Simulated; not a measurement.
# RbBr: a listed cell, distorted in several ways, part 2 of 2

A set of self-consistent runs on RbBr under further strains and shifts, swapped elements, to map its energy surface near the listed cell.

DFT PBE, scalar-relativistic, plane waves, PAW.

### 7 A distortion of lower symmetry

The change: strain xx, yy, zz, yz, xz, xy = -3.5, -2.0, -2.0, +0.2, -0.1, +0.2 %; atoms moved by 0.06 Å root mean square, at most 0.06 Å.

Contents of input.yaml:

```yaml
crystal:
  lattice:
    - [3.9830262, 0.006189116, -0.006189116]
    - [0.006189116, 4.0449173595, 0.0068080275]
    - [-0.006189116, 0.0068080275, 4.0449173595]
  atoms:
    - { symbol: Rb, position: [6.79986e-05, -0.0102823917, 0.0102823917] }
    - { symbol: Br, position: [0.4999320014, 0.5102823917, 0.4897176083] }
basis:
  ecutwfc: 420
kpoints:
  mp_grid: { grid: [6, 6, 6] }
hamiltonian:
  xc: pbe
scf:
  occupations: { method: gaussian, width: 0.02 }
output:
  forces: true
  stress: true
  eigenvalues: true
```

Launch:

```bash
dft run input.yaml --threads 1 --pin off --max-ram 1331MiB --backend cpu --events-out ev --progress --plain --runs-dir out
```

Output, cut to the lines that bear on the results:

```text
Warning: RAYON_NUM_THREADS=1 ignored (pool sized by the plan → 1); use --threads N
[...]
Pseudopotentials: kind: paw
Pseudopotential: Rb, paw, valence charge 9, recommended cutoff 420 eV (normal), Rb.paw
Pseudopotential: Br, paw, valence charge 7, recommended cutoff 420 eV (normal), Br.paw
Functional definition: PBE
[...]
Crystal: 2 atoms, lattice volume = 65.167 Å³
Basis set: ecut = 420 eV, 1289 PW (Γ), exchange–correlation on 54×60×60 points (8 copies of the dense FFT grid, shifted against one another)
Bands: 12, of which v1, the nominal top of the filled ones, is band 8 counted from 1 (7 counted from 0)
Symmetry: 2 space group operations
Space group: Cm (ITA 8), of the structure as read, at distance tolerance 4.0e-5 Å
k-points: 68 of 216 (time reversal used)
[...]
SCF iter   1: F=—  HF=-6053.892359 eV  |F-HF|=—  |Δ(HF+E_count)|=         —  Δρ=4.03e-4  dr2=1.33e-4  ethr=1.77e-3  ⟨swp⟩=8.6  Hψ=5974  notcnv=0
[...]
SCF iter   6: F=-6053.892795 eV  HF=-6053.892795 eV  |F-HF|=0.00e0  |Δ(HF+E_count)|=   1.95e-9  Δρ=3.87e-7  dr2=1.18e-10  ethr=5.47e-12  ⟨swp⟩=2.0  Hψ=2703  notcnv=0
[...]
SCF converged after 6 iterations
Free energy (F): -6053.892795 eV
[...]
E sigma→0 (E₀):  -6053.892795 eV
Fermi energy:    5.582942 eV
[...]
--- Forces (eV/Å), atoms counted from 1 ---
  atom   1  Rb    -0.00414016     0.10686728    -0.10686728
  atom   2  Br     0.00413916    -0.10687285     0.10687285
[...]
--- Stress (GPa, compression-positive) ---
        2.839480      -0.036866       0.036866
       -0.036866       2.310369      -0.141824
        0.036866      -0.141824       2.310369
  P = ⅓ Tr σ = 2.4867 GPa (24.867 kbar)
--- Band table (eV; the first three rows and the last of 68) ---
  k-point 0: bands = ["-21.6166", "-9.3678", "-5.5897", "-5.5881", "-5.5713", "3.1946", "3.2015", "3.2864", "7.7393", "8.8652", "8.9099", "13.4388"]
[...]
```

Wall time 7.7 s (1 thread of an x86-64 CPU, shared host); peak memory 0.38 GiB.

### 8 Changing settings: occupations.method fermi_dirac, occupations.width 0.1

input.yaml: that of step 7 with these lines changed.

```diff
@@ -15,6 +15,6 @@
 scf:
-  occupations: { method: gaussian, width: 0.02 }
+  occupations: { method: fermi_dirac, width: 0.1 }
 output:
   forces: true
+  eigenvalues: true
   stress: true
-  eigenvalues: true
```

Launch:

```bash
dft run input.yaml --threads 1 --pin off --max-ram 1331MiB --backend cpu --events-out ev --progress --plain --runs-dir out
```

Output:

```text
Warning: RAYON_NUM_THREADS=1 ignored (pool sized by the plan → 1); use --threads N
Engine: dft, x86_64-unknown-linux-gnu
Pseudopotentials: kind: paw
Pseudopotential: Rb, paw, valence charge 9, recommended cutoff 420 eV (normal), Rb.paw
Pseudopotential: Br, paw, valence charge 7, recommended cutoff 420 eV (normal), Br.paw
Functional definition: PBE
  parameter kappa = 0.804
  parameter beta = 0.06672455060314922
  exchange = pbe_x(kappa = kappa, mu = beta*pi^2/3)
  correlation = pbe_c(beta = beta)
Crystal: 2 atoms, lattice volume = 65.167 Å³
Basis set: ecut = 420 eV, 1289 PW (Γ), exchange–correlation on 54×60×60 points (8 copies of the dense FFT grid, shifted against one another)
Bands: 12, of which v1, the nominal top of the filled ones, is band 8 counted from 1 (7 counted from 0)
Symmetry: 2 space group operations
Space group: Cm (ITA 8), of the structure as read, at distance tolerance 4.0e-5 Å
k-points: 68 of 216 (time reversal used)
Non-local potential: Rb, projectors of the file, l = 0: 3, l = 1: 2, l = 2: 2
Non-local potential: Br, projectors of the file, l = 0: 2, l = 1: 2, l = 2: 2
PAW form: soft (Blöchl's): semilocal exchange-correlation on the pseudo side does not see the compensation charge
PAW one-centre angular grid: Rb, 110 points (default); XC on 64 Gauss nodes
PAW one-centre angular grid: Br, 110 points (default); XC on 64 Gauss nodes
Initial density: superposition of atomic densities (neutral atoms: chi_scale 0, normalization atom), corrected by the library's trained network
Initial wavefunctions: pseudopotential atomic-orbital guess
Functional: x = pbe(κ = 0.804, μ = 0.2195149727645171), c = pbe(β = 0.06672455060314922)
SCF iter   1: F=—  HF=-6053.892392 eV  |F-HF|=—  |Δ(HF+E_count)|=         —  Δρ=3.92e-4  dr2=1.20e-4  ethr=1.77e-3  ⟨swp⟩=8.3  Hψ=5848  notcnv=0
preconditioner: auto → none  [insulator: Δε(μ)=4.310 eV  Ē_g=13.588 eV  σ=0.100 eV  W_gap=1.00  n_scr=6 (ndim 8)  ℏωp=17.2 eV  f_vac=0.000  D(μ)=0.00/eV (n_scr^D=0)  ε∞_Penn≈2.6]
SCF iter   2: F=—  HF=-6053.892733 eV  |F-HF|=—  |Δ(HF+E_count)|=   3.40e-4  Δρ=1.55e-4  dr2=1.12e-5  ethr=7.52e-7  ⟨swp⟩=3.6  Hψ=2426  notcnv=0
SCF iter   3: F=—  HF=-6053.892787 eV  |F-HF|=—  |Δ(HF+E_count)|=   5.49e-5  Δρ=5.48e-5  dr2=1.31e-6  ethr=7.02e-8  ⟨swp⟩=2.0  Hψ=1289  notcnv=0
iter 4 did not close the SCF: its close was put off for the readings that it lacked (scf_convergence_deferred on its scf_iter line)
SCF iter   4: F=-6053.892795 eV  HF=-6053.892795 eV  |F-HF|=3.82e-8  |Δ(HF+E_count)|=   7.83e-6  Δρ=4.94e-6  dr2=1.56e-8  ethr=8.22e-9  ⟨swp⟩=2.0  Hψ=1295  notcnv=0
iter 5 did not close the SCF: its close was put off for the readings that it lacked (scf_convergence_deferred on its scf_iter line)
SCF iter   5: F=-6053.892795 eV  HF=-6053.892795 eV  |F-HF|=1.42e-9  |Δ(HF+E_count)|=   4.52e-8  Δρ=1.34e-6  dr2=6.78e-10  ethr=9.78e-11  ⟨swp⟩=2.2  Hψ=1349  notcnv=0
SCF iter   6: F=-6053.892795 eV  HF=-6053.892795 eV  |F-HF|=1.64e-11  |Δ(HF+E_count)|=   1.59e-9  Δρ=3.51e-7  dr2=9.61e-11  ethr=4.24e-12  ⟨swp⟩=2.8  Hψ=3323  notcnv=0
SCF 1 converged in 6 iterations: F = -6053.892795 eV  dr2 = 9.61e-11
SCF converged after 6 iterations
Free energy (F): -6053.892795 eV
Harris-Foulkes:  -6053.892795 eV  (|F-HF|=1.64e-11)
Internal energy: -6053.892795 eV  (E = F + TS)
E sigma→0 (E₀):  -6053.892795 eV
Fermi energy:    5.725630 eV
--- Per-component energies (eV) ---
  E_band       = -80.609807
  E_kinetic    = 328.216206
  E_local      = -686.834902  (includes V_loc(G=0)·N_el)
  E_nonlocal   = 243.536597
  E_hartree    = 162.843931
  E_xc         = -396.782404
  E_vxc        = -242.698586  (∫ρ·V_xc dr)
  E_paw        = -4864.588858  (= ΣΔE_a)
  E_vpaw       = -48.516956  (= ΣTr[D̂ρ^β])
  E_aug_tail   = -0.000001  (compensation charges beyond the density's cutoff)
  E_ewald      = -840.283365
  E_smearing   = -0.000000  (= −TS)
  E_closure    = -0.000000  (closes the sum)
  Σ components = -6053.892795   (vs F -6053.892795, Δ=0.00e0)
--- Forces (eV/Å), atoms counted from 1 ---
  atom   1  Rb    -0.00414242     0.10687407    -0.10687407
  atom   2  Br     0.00413824    -0.10687038     0.10687038
  max |Σ_I F_I| component: 4.18e-6 eV/Å
--- Stress (GPa, compression-positive) ---
        2.839479      -0.036867       0.036867
       -0.036867       2.310368      -0.141824
        0.036867      -0.141824       2.310368
  P = ⅓ Tr σ = 2.4867 GPa (24.867 kbar)
--- Band table (eV; the first three rows and the last of 68) ---
  k-point 0: bands = ["-21.6166", "-9.3678", "-5.5897", "-5.5881", "-5.5713", "3.1946", "3.2015", "3.2864", "7.7393", "8.8652", "8.9099", "13.4388"]
  k-point 1: bands = ["-21.6098", "-9.3707", "-5.6256", "-5.5728", "-5.5566", "2.6461", "3.1705", "3.2605", "8.4380", "9.1144", "9.5378", "13.3327"]
  k-point 2: bands = ["-21.5962", "-9.3797", "-5.6834", "-5.5431", "-5.5268", "1.8132", "3.1117", "3.2064", "9.6925", "9.8431", "10.9180", "13.0035"]
  k-point 67: bands = ["-21.5372", "-9.0038", "-5.8887", "-5.8475", "-5.8467", "1.8418", "1.8654", "1.8740", "11.8228", "11.8480", "11.8842", "13.0558"]
```

It took 8.7 s on 1 thread of an x86-64 CPU, shared host; peak memory 0.38 GiB.

| run | ending | energy change | pressure (GPa) | gap (eV) | force (eV/Å) | cycles | time |
| --- | --- | --- | --- | --- | --- | --- | --- |
| step 7 | converged | 0 | 2.5 | 4.31 | 0.15 | 6 | 7.7 s |
| variant | converged | 0.0 meV/atom (σ→0) | 2.5 | 4.31 | 0.15 | 6 | 8.7 s |

The changed input (smearing) leaves the energy the same to the digits printed.

### 9 All points side by side

The summary covers parts 1 to 2.

| step | case | energy (meV/atom) | pressure (GPa) | largest force (eV/Å) | gap on the mesh (eV) |
| --- | --- | --- | --- | --- | --- |
| 2 | a distortion that keeps the symmetry | +0.0 | 0.0 | 0.00 | 3.93 |
| 5 | one element swapped, cell strained: Rb → Cs | n/a | 0.4 | 0.00 | 4.38 |
| 7 | a distortion of lower symmetry | +33.7 | 2.5 | 0.15 | 4.31 |

Energies are counted from step 2, with the smearing taken to zero. Other atoms or functionals have another zero of energy (n/a). 

**Reading.** Among the distorted cells of the listed formula and level the largest force, 0.15 eV/Å, comes in step 7, shared by 2 atoms. Among the distorted cells of the listed formula and level the gap runs from 3.93 eV to 4.31 eV.

The gaps are Kohn-Sham values of a semilocal functional, not quasiparticle or optical gaps. Such gaps usually fall short of the measured ones.
